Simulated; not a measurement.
**Calculated field gradients at the nuclei for ZrO2**

The cell is a measured structure from the Crystallography Open Database (COD), its atoms then relaxed with PBE in this cell.

Space group P2_1/c (No. 14); a = 5.1420, b = 5.2087, c = 5.3099 Å, β = 99.17°.

| site | Wyckoff | site symmetry | x | y | z |
| --- | --- | --- | --- | --- | --- |
| Zr | 4e | 1 | 0.2768 | 0.0423 | 0.2098 |
| O5 | 4e | 1 | 0.0719 | 0.3389 | 0.3392 |
| O9 | 4e | 1 | 0.4479 | 0.7581 | 0.4795 |

One atom of each set is listed.

The numbers come from a DFT calculation (PBEsol, plane waves and PAW, scalar-relativistic, 420 eV cutoff, Γ-centred 6×6×6 k-points, Fermi–Dirac smearing 0.02 eV).

V_zz is the principal component of the electric field gradient with the largest magnitude, η = (V_xx − V_yy)/V_zz and C_Q = eQV_zz/h.

⁹¹Zr: I = 5/2, Q = -176.0 mb; 17O: I = 5/2, Q = -25.58 mb. Q values from Pyykkö, Mol. Phys. 116, 1328 (2018).

**Question.** Which values are expected at the nuclei?

**Answer.** 

```json
{"site": "Zr", "atoms": "4", "first shell": "7 O at 2.05–2.25 Å", "V_zz (10²¹ V/m²)": "5.59", "η": "0.14", "C_Q (MHz)": "-23.8"}
{"site": "O5", "atoms": "4", "first shell": "3 Zr at 2.05–2.17 Å", "V_zz (10²¹ V/m²)": "0.97", "η": "0.74", "C_Q (MHz)": "-0.598"}
{"site": "O9", "atoms": "4", "first shell": "4 Zr at 2.15–2.25 Å", "V_zz (10²¹ V/m²)": "1.14", "η": "0.74", "C_Q (MHz)": "-0.703"}
```

Without spin–orbit coupling (the program notes it for Zr) the gradients can shift by some per cent, and by up to a factor of two, as the program warns.

The run took 14 s of wall time (54 s of CPU time) and 0.88 GiB at its peak, on 4 threads of Arm Neoverse V2 (aarch64; 8 cores open to the job, memory cap 8.0 GiB, no GPU), a shared host with a load of 0.7 a core.
